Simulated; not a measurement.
# PtS2 (P-3m1): notebook

Runs on PtS2. Level: PBE. Tasks: single point, equation of state.

Everything below comes from runs of the program. Logs are shortened: lines on timing, memory, paths and dates and some standing lists are left out, and cuts for length are marked.

## 1. The structure

It takes space group P-3m1 (No. 164, trigonal). Conventional cell: a = 3.543 Å, b = 3.543 Å, c = 5.039 Å, α = 90.00°, β = 90.00°, γ = 120.00°. Pt (site symmetry -3m) is surrounded by 6 S at 2.34 Å. S (site symmetry 3m) has 3 Pt at 2.34 Å as nearest neighbours.

## 2. Single point, PBE, 17.17 Å³/atom (volume scaled by 0.94)

input.yaml

```yaml
crystal:
  lattice:
    - [3.4708695004, 0.0, 0.0]
    - [-1.7354347502, 3.0058611606, 0.0]
    - [0.0, 0.0, 4.9359384846]
  atoms:
    - { symbol: Pt, position: [0.0, 0.0, 0.0] }
    - { symbol: S, position: [0.6666666667, 0.3333333333, 0.773] }
    - { symbol: S, position: [0.3333333333, 0.6666666667, 0.227] }
hamiltonian:
  xc: pbe
  pseudopotentials: { kind: paw }
kpoints:
  mp_grid: { grid: [9, 9, 5] }
scf:
  occupations: { method: fermi_dirac, width: 0.05 }
output:
  forces: true
  stress: true
  eigenvalues: true
  write_density: true
  write_potential: true
  elf: true
  volumetric_format: npy
```

Potentials or basis: built-in PAW.

The run is started by

```console
> dft run input.yaml --threads 2 --pin off --max-ram 5632MiB --backend cpu --events-out ev --progress --plain --runs-dir out
```

The log of the run:

```text
Warning: RAYON_NUM_THREADS=2 ignored (pool sized by the plan → 2); use --threads N
Engine: dft, x86_64-unknown-linux-gnu
Pseudopotentials: kind: paw
Pseudopotential: Pt, paw, valence charge 18, recommended cutoff 420 eV (normal), Pt.paw
Pseudopotential: S, paw, valence charge 6, recommended cutoff 420 eV (normal), S.paw
Functional definition: PBE
  parameter kappa = 0.804
  parameter beta = 0.06672455060314922
  exchange = pbe_x(kappa = kappa, mu = beta*pi^2/3)
  correlation = pbe_c(beta = beta)
Crystal: 3 atoms, lattice volume = 51.496 Å³
Basis set: ecut = 420 eV, 1007 PW (Γ), exchange–correlation on 48×48×72 points (8 copies of the dense FFT grid, shifted against one another)
Bands: 19, of which v1, the nominal top of the filled ones, is band 15 counted from 1 (14 counted from 0)
Symmetry: 12 space group operations
Space group: P-3m1 (ITA 164), of the structure as read, at distance tolerance 3.7e-5 Å
k-points: 50 of 405
Non-local potential: Pt, projectors of the file, l = 0: 3, l = 1: 2, l = 2: 2, l = 3: 1
Non-local potential: S, projectors of the file, l = 0: 2, l = 1: 2, l = 2: 2
PAW form: soft (Blöchl's): semilocal exchange-correlation on the pseudo side does not see the compensation charge
PAW one-centre angular grid: Pt, 590 points (default); XC on 64 Gauss nodes
PAW one-centre angular grid: S, 110 points (default); XC on 64 Gauss nodes
Initial density: superposition of atomic densities (neutral atoms: chi_scale 0, normalization atom), corrected by the library's trained network
Initial wavefunctions: pseudopotential atomic-orbital guess
Functional: x = pbe(κ = 0.804, μ = 0.2195149727645171), c = pbe(β = 0.06672455060314922)
SCF iter   1: F=—  HF=-14327.699545 eV  |F-HF|=—  |Δ(HF+E_count)|=         —  Δρ=3.86e-3  dr2=7.90e-3  ethr=1.77e-3  ⟨swp⟩=5.6  Hψ=4860  notcnv=0
preconditioner: auto → Resta (q_TF=auto, 2.493 Å⁻¹)  ε∞=6.4  [insulator: Δε(μ)=1.084 eV  Ē_g=10.417 eV  σ=0.050 eV  W_gap=1.00  n_scr=20 (ndim 8)  ℏωp=24.3 eV  f_vac=0.017  D(μ)=0.00/eV (n_scr^D=0)  ε∞_Penn≈6.4]
SCF iter   2: F=—  HF=-14327.698278 eV  |F-HF|=—  |Δ(HF+E_count)|=   1.27e-3  Δρ=2.03e-3  dr2=2.79e-3  ethr=2.63e-5  ⟨swp⟩=2.0  Hψ=1557  notcnv=0
SCF iter   3: F=—  HF=-14327.698183 eV  |F-HF|=—  |Δ(HF+E_count)|=   9.47e-5  Δρ=5.90e-4  dr2=2.02e-4  ethr=9.31e-6  ⟨swp⟩=2.0  Hψ=1504  notcnv=0
SCF iter   4: F=—  HF=-14327.698167 eV  |F-HF|=—  |Δ(HF+E_count)|=   1.64e-5  Δρ=2.36e-4  dr2=2.65e-5  ethr=6.74e-7  ⟨swp⟩=2.8  Hψ=1502  notcnv=0
SCF iter   5: F=—  HF=-14327.698165 eV  |F-HF|=—  |Δ(HF+E_count)|=   2.07e-6  Δρ=8.05e-5  dr2=5.44e-6  ethr=8.82e-8  ⟨swp⟩=2.0  Hψ=1420  notcnv=0
SCF iter   6: F=—  HF=-14327.698165 eV  |F-HF|=—  |Δ(HF+E_count)|=   1.56e-7  Δρ=3.16e-5  dr2=7.16e-7  ethr=1.81e-8  ⟨swp⟩=2.0  Hψ=1372  notcnv=0
SCF iter   7: F=-14327.698165 eV  HF=-14327.698165 eV  |F-HF|=1.58e-8  |Δ(HF+E_count)|=   2.07e-7  Δρ=4.50e-6  dr2=1.02e-8  ethr=3.33e-10  ⟨swp⟩=7.0  Hψ=6445  notcnv=0
SCF 1 converged in 7 iterations: F = -14327.698165 eV  dr2 = 1.02e-8
SCF converged after 7 iterations
Free energy (F): -14327.698165 eV
Harris-Foulkes:  -14327.698165 eV  (|F-HF|=1.58e-8)
Internal energy: -14327.698163 eV  (E = F + TS)
E sigma→0 (E₀):  -14327.698164 eV
Entropy (-TS):   -0.000002 eV (-0.001 meV/atom)
Fermi energy:    12.671628 eV
--- Per-component energies (eV) ---
  E_band       = -294.747038
  E_kinetic    = 861.056992
  E_local      = -3067.792515  (includes V_loc(G=0)·N_el)
  E_nonlocal   = 255.142633
  E_hartree    = 1219.218033
  E_xc         = -459.983557
  E_vxc        = -483.108928  (∫ρ·V_xc dr)
  E_paw        = -10654.491805  (= ΣΔE_a)
  E_vpaw       = -298.480339  (= ΣTr[D̂ρ^β])
  E_aug_tail   = 0.000195  (compensation charges beyond the density's cutoff)
  E_ewald      = -2480.848139
  E_smearing   = -0.000002  (= −TS)
  E_closure    = -0.000000  (closes the sum)
  Σ components = -14327.698165   (vs F -14327.698165, Δ=0.00e0)
--- Forces (eV/Å), atoms counted from 1 ---
  atom   1  Pt    -0.00000000     0.00000000     0.00000000
  atom   2  S     -0.00000000    -0.00000000    -2.31715251
  atom   3  S      0.00000000     0.00000000     2.31715251
  max |Σ_I F_I| component: 8.88e-16 eV/Å
--- Stress (GPa, compression-positive) ---
       26.620528      -0.000000      -0.000000
       -0.000000      26.620528       0.000000
       -0.000000       0.000000      19.163324
  P = ⅓ Tr σ = 24.1348 GPa (241.348 kbar)
--- Band table (eV; the first three rows and the last of 50) ---
  k-point 0: bands = ["-87.6480", "-41.9457", "-41.9457", "-41.7614", "-4.0536", "-0.3816", "4.5073", "4.5073", "4.6743", "7.7622", "7.7622", "10.2248", "10.9233", "10.9233", "11.9465", "14.7750", "14.7750", "16.8322", "18.4240"]
  k-point 1: bands = ["-87.6480", "-41.9457", "-41.9457", "-41.7614", "-3.9627", "-0.6668", "4.5144", "4.5144", "5.1197", "7.7527", "7.7527", "10.0395", "10.8503", "10.8503", "11.6784", "14.9568", "14.9568", "16.9241", "19.0410"]
  k-point 2: bands = ["-87.6480", "-41.9457", "-41.9457", "-41.7614", "-3.7909", "-1.1079", "4.5260", "4.5260", "5.9131", "7.7379", "7.7379", "9.5356", "10.7380", "10.7380", "11.3598", "15.2724", "15.2724", "17.3455", "19.6796"]
  k-point 49: bands = ["-87.6473", "-41.9685", "-41.9685", "-41.7567", "-1.5002", "-1.5002", "5.0379", "5.0379", "5.1424", "7.4483", "7.4483", "8.1729", "8.4210", "10.1514", "10.1514", "14.3829", "14.3829", "19.4693", "20.1010"]
```

rho_z.tsv:

```text
# z_ang	rho[e/angstrom^3]
# format = dft-planar-average/11
# lattice	3.470869500	0.000000000	0.000000000
# lattice	-1.735434750	3.005861161	0.000000000
# lattice	0.000000000	0.000000000	4.935938485
# sites	3
# site	78	0.000000000	0.000000000	0.000000000
# site	16	1.735434750	1.001953720	3.815480449
# site	16	0.000000000	2.003907440	1.120458036
0.000000	1.638910e0
0.137109	1.573382e0
0.274219	1.403849e0
0.411328	1.183333e0
0.548438	9.578249e-1
0.685547	7.618868e-1
0.822656	6.157110e-1
0.959766	5.167262e-1
1.096875	4.495808e-1
1.233985	4.057082e-1
1.371094	3.758381e-1
1.508203	3.438769e-1
1.645313	2.988187e-1
1.782422	2.419583e-1
1.919532	1.838714e-1
2.056641	1.351250e-1
2.193750	1.007861e-1
2.330860	8.108823e-2
2.467969	7.469855e-2
2.605079	8.108823e-2
2.742188	1.007861e-1
2.879297	1.351250e-1
3.016407	1.838714e-1
3.153516	2.419583e-1
3.290626	2.988187e-1
3.427735	3.438769e-1
3.564844	3.758381e-1
3.701954	4.057082e-1
3.839063	4.495808e-1
3.976173	5.167262e-1
4.113282	6.157110e-1
4.250391	7.618868e-1
4.387501	9.578249e-1
4.524610	1.183333e0
4.661720	1.403849e0
4.798829	1.573382e0
```

v_z.tsv:

```text
# z_ang	v_es[eV]	v_tot[eV]
# format = dft-planar-average/11
# xc	pbe
# density_cutoff_ev	1680
# datasets	Pt=:simpson_from_first_knot:soft	S=:simpson_from_first_knot:soft
# lattice	3.470869500	0.000000000	0.000000000
# lattice	-1.735434750	3.005861161	0.000000000
# lattice	0.000000000	0.000000000	4.935938485
# sites	3
# site	78	0.000000000	0.000000000	0.000000000
# site	16	1.735434750	1.001953720	3.815480449
# site	16	0.000000000	2.003907440	1.120458036
0.000000	-4.388931e0	-1.932976e1
0.137109	-4.092014e0	-1.896636e1
0.274219	-3.328150e0	-1.799865e1
0.411328	-2.367379e0	-1.670076e1
0.548438	-1.243391e0	-1.512747e1
0.685547	1.998595e-1	-1.324867e1
0.822656	1.837190e0	-1.128173e1
0.959766	3.214531e0	-9.585072e0
1.096875	4.187445e0	-8.200065e0
1.233985	5.051829e0	-6.772433e0
1.371094	6.066180e0	-5.035866e0
1.508203	7.473366e0	-2.823128e0
1.645313	9.423633e0	-1.044095e-1
1.782422	1.166484e1	2.859287e0
1.919532	1.362718e1	5.561140e0
2.056641	1.494281e1	7.579174e0
2.193750	1.570432e1	8.919804e0
2.330860	1.611376e1	9.683343e0
2.467969	1.624157e1	9.913246e0
2.605079	1.611376e1	9.683343e0
2.742188	1.570432e1	8.919804e0
2.879297	1.494281e1	7.579174e0
3.016407	1.362718e1	5.561140e0
3.153516	1.166484e1	2.859287e0
3.290626	9.423633e0	-1.044095e-1
3.427735	7.473366e0	-2.823128e0
3.564844	6.066180e0	-5.035866e0
3.701954	5.051829e0	-6.772433e0
3.839063	4.187445e0	-8.200065e0
3.976173	3.214531e0	-9.585072e0
4.113282	1.837190e0	-1.128173e1
4.250391	1.998595e-1	-1.324867e1
4.387501	-1.243391e0	-1.512747e1
4.524610	-2.367379e0	-1.670076e1
4.661720	-3.328150e0	-1.799865e1
4.798829	-4.092014e0	-1.896636e1
```

Wall time 4.9 s (2 threads of AMD EPYC (Zen 3), shared host); peak memory 0.37 GiB.

Results:

- Free energy: -14327.6982 eV
- Pressure: 24.1 GPa
- Largest force: 2.317 eV/Å
- Band gap on the k mesh: 1.08 eV, indirect (least direct gap 1.13 eV)

Caveat: odd divisions of the mesh miss points on the zone boundary, where band edges often lie, so the gap on the mesh can be too wide; spin-orbit coupling is left out, which moves the levels of the heavy elements; forces of over 1 eV/Å show positions far from the minimum, so gaps and moduli don't describe the material at rest.

## 3. Single point, PBE, 17.53 Å³/atom (volume scaled by 0.96)

Edit input.yaml of step 2 so:

```diff
@@ -2,5 +2,5 @@
   lattice:
-    - [3.4708695004, 0.0, 0.0]
-    - [-1.7354347502, 3.0058611606, 0.0]
-    - [0.0, 0.0, 4.9359384846]
+    - [3.4953130487, 0.0, 0.0]
+    - [-1.7476565244, 3.0270298944, 0.0]
+    - [0.0, 0.0, 4.9706997601]
   atoms:
```

Potentials or basis: built-in PAW.

The run is started by

```console
> dft run input.yaml --threads 2 --pin off --max-ram 5632MiB --backend cpu --events-out ev --progress --plain --runs-dir out
```

Wall time 4.2 s (2 threads of AMD EPYC (Zen 3), shared host); peak memory 0.37 GiB.

The run converged. Its results:

- Free energy: -14327.8470 eV
- Pressure: 19.5 GPa
- Largest force: 1.934 eV/Å
- Band gap on the k mesh: 1.06 eV, indirect (least direct gap 1.11 eV)

Caveat: odd divisions of the mesh miss points on the zone boundary, where band edges often lie, so the gap on the mesh can be too wide; spin-orbit coupling is left out, which moves the levels of the heavy elements; forces of over 1 eV/Å show positions far from the minimum, so gaps and moduli don't describe the material at rest.

## 4. Single point, PBE, 17.90 Å³/atom (volume scaled by 0.98)

Edit input.yaml of step 3 so:

```diff
@@ -2,5 +2,5 @@
   lattice:
-    - [3.4953130487, 0.0, 0.0]
-    - [-1.7476565244, 3.0270298944, 0.0]
-    - [0.0, 0.0, 4.9706997601]
+    - [3.5194194177, 0.0, 0.0]
+    - [-1.7597097089, 3.0479066223, 0.0]
+    - [0.0, 0.0, 5.0049815314]
   atoms:
```

The run is started by

```console
> dft run input.yaml --threads 2 --pin off --max-ram 5632MiB --backend cpu --events-out ev --progress --plain --runs-dir out
```

It took 4.8 s on 2 threads of AMD EPYC (Zen 3), shared host; peak memory 0.37 GiB.

Results (log left out):

```
Free energy            : -14327.9659 eV
Pressure               : 15.3 GPa
Largest force          : 1.581 eV/Å
Band gap on the k mesh : 1.04 eV, indirect (least direct gap 1.09 eV)
```

Caveat: odd divisions of the mesh miss points on the zone boundary, where band edges often lie, so the gap on the mesh can be too wide; spin-orbit coupling is left out, which moves the levels of the heavy elements; forces of over 1 eV/Å show positions far from the minimum, so gaps and moduli don't describe the material at rest.

## 5. Single point, PBE, 18.26 Å³/atom

Edit input.yaml of step 4 so:

```diff
@@ -2,5 +2,5 @@
   lattice:
-    - [3.5194194177, 0.0, 0.0]
-    - [-1.7597097089, 3.0479066223, 0.0]
-    - [0.0, 0.0, 5.0049815314]
+    - [3.5432, 0.0, 0.0]
+    - [-1.7716, 3.0685012107, 0.0]
+    - [0.0, 0.0, 5.0388]
   atoms:
@@ -20,5 +20 @@
   eigenvalues: true
-  write_density: true
-  write_potential: true
-  elf: true
-  volumetric_format: npy
```

The run is started by

```console
> dft run input.yaml --threads 2 --pin off --max-ram 5632MiB --backend cpu --events-out ev --progress --plain --runs-dir out
```

Run time: 3.9 s. Hardware: 2 threads of AMD EPYC (Zen 3), shared host; peak memory 0.36 GiB.

Results (log left out):

```yaml
Free_energy: -14328.0577 eV
Pressure: 11.6 GPa
Largest_force: 1.257 eV/Å
Band_gap_on_the_k_mesh: 1.02 eV, indirect (least direct gap 1.07 eV)
```

Caveat: odd divisions of the mesh miss points on the zone boundary, where band edges often lie, so the gap on the mesh can be too wide; spin-orbit coupling is left out, which moves the levels of the heavy elements; forces of over 1 eV/Å show positions far from the minimum, so gaps and moduli don't describe the material at rest.

## 6. Single point, PBE, 18.63 Å³/atom (volume scaled by 1.02)

Edit input.yaml of step 5 so:

```diff
@@ -2,5 +2,5 @@
   lattice:
-    - [3.5432, 0.0, 0.0]
-    - [-1.7716, 3.0685012107, 0.0]
-    - [0.0, 0.0, 5.0388]
+    - [3.5666655845, 0.0, 0.0]
+    - [-1.7833327923, 3.088823003, 0.0]
+    - [0.0, 0.0, 5.0721705089]
   atoms:
@@ -20 +20,5 @@
   eigenvalues: true
+  write_density: true
+  write_potential: true
+  elf: true
+  volumetric_format: npy
```

Potentials or basis: built-in PAW.

The run is started by

```console
> dft run input.yaml --threads 2 --pin off --max-ram 5632MiB --backend cpu --events-out ev --progress --plain --runs-dir out
```

Wall time 4.6 s (2 threads of AMD EPYC (Zen 3), shared host); peak memory 0.38 GiB.

The run converged. Its results:

```yaml
Free_energy: -14328.1253 eV
Pressure: 8.2 GPa
Largest_force: 0.957 eV/Å
Band_gap_on_the_k_mesh: 1.00 eV, indirect (least direct gap 1.05 eV)
```

Caveat: odd divisions of the mesh miss points on the zone boundary, where band edges often lie, so the gap on the mesh can be too wide; spin-orbit coupling is left out, which moves the levels of the heavy elements.

## 7. Single point, PBE, 18.99 Å³/atom (volume scaled by 1.04)

Edit input.yaml of step 6 so:

```diff
@@ -2,5 +2,5 @@
   lattice:
-    - [3.5666655845, 0.0, 0.0]
-    - [-1.7833327923, 3.088823003, 0.0]
-    - [0.0, 0.0, 5.0721705089]
+    - [3.5898263996, 0.0, 0.0]
+    - [-1.7949131998, 3.1088808573, 0.0]
+    - [0.0, 0.0, 5.105107604]
   atoms:
```

The run is started by

```console
> dft run input.yaml --threads 2 --pin off --max-ram 5632MiB --backend cpu --events-out ev --progress --plain --runs-dir out
```

It took 5.2 s on 2 threads of AMD EPYC (Zen 3), shared host; peak memory 0.37 GiB.

It converged, with:

```
Free energy            : -14328.1712 eV
Pressure               : 5.2 GPa
Largest force          : 0.681 eV/Å
Band gap on the k mesh : 0.97 eV, indirect (least direct gap 1.03 eV)
```

Caveat: odd divisions of the mesh miss points on the zone boundary, where band edges often lie, so the gap on the mesh can be too wide; spin-orbit coupling is left out, which moves the levels of the heavy elements.

## 8. Single point, PBE, 19.36 Å³/atom (volume scaled by 1.06)

Edit input.yaml of step 7 so:

```diff
@@ -2,5 +2,5 @@
   lattice:
-    - [3.5898263996, 0.0, 0.0]
-    - [-1.7949131998, 3.1088808573, 0.0]
-    - [0.0, 0.0, 5.105107604]
+    - [3.6126921524, 0.0, 0.0]
+    - [-1.8063460762, 3.12868318, 0.0]
+    - [0.0, 0.0, 5.1376250896]
   atoms:
@@ -20,5 +20 @@
   eigenvalues: true
-  write_density: true
-  write_potential: true
-  elf: true
-  volumetric_format: npy
```

The run is started by

```console
> dft run input.yaml --threads 2 --pin off --max-ram 5632MiB --backend cpu --events-out ev --progress --plain --runs-dir out
```

It took 4.4 s on 2 threads of AMD EPYC (Zen 3), shared host; peak memory 0.37 GiB.

Results (log left out):

```
Free energy            : -14328.1976 eV
Pressure               : 2.5 GPa
Largest force          : 0.426 eV/Å
Band gap on the k mesh : 0.95 eV, indirect (least direct gap 1.01 eV)
```

Caveat: odd divisions of the mesh miss points on the zone boundary, where band edges often lie, so the gap on the mesh can be too wide; spin-orbit coupling is left out, which moves the levels of the heavy elements.

## 9. Equation of state, PBE

Potentials or basis: built-in PAW.

This step only gathers the single runs of the series.

What came out:

```yaml
Equilibrium_volume: "19.74 Å³/atom (rough: see the caveat)"
Bulk_modulus_at_fixed_shape_and_positions: 124 GPa (rough)
```

Energy against volume, from the lowest point:
| volume (Å³/atom) | energy (meV/atom) |
| --- | --- |
| 17.165 | 166.47 |
| 17.531 | 116.84 |
| 17.896 | 77.24 |
| 18.261 | 46.63 |
| 18.626 | 24.09 |
| 18.992 | 8.80 |
| 19.357 | 0.00 |

Caveat: the minimum lies near or beyond the end of the volumes run; the cell was scaled at fixed shape and fractional positions, which overstates the stiffness of a crystal with free parameters, most of all of layers and chains. The run has no spin-orbit coupling, so splittings on Pt are missing.
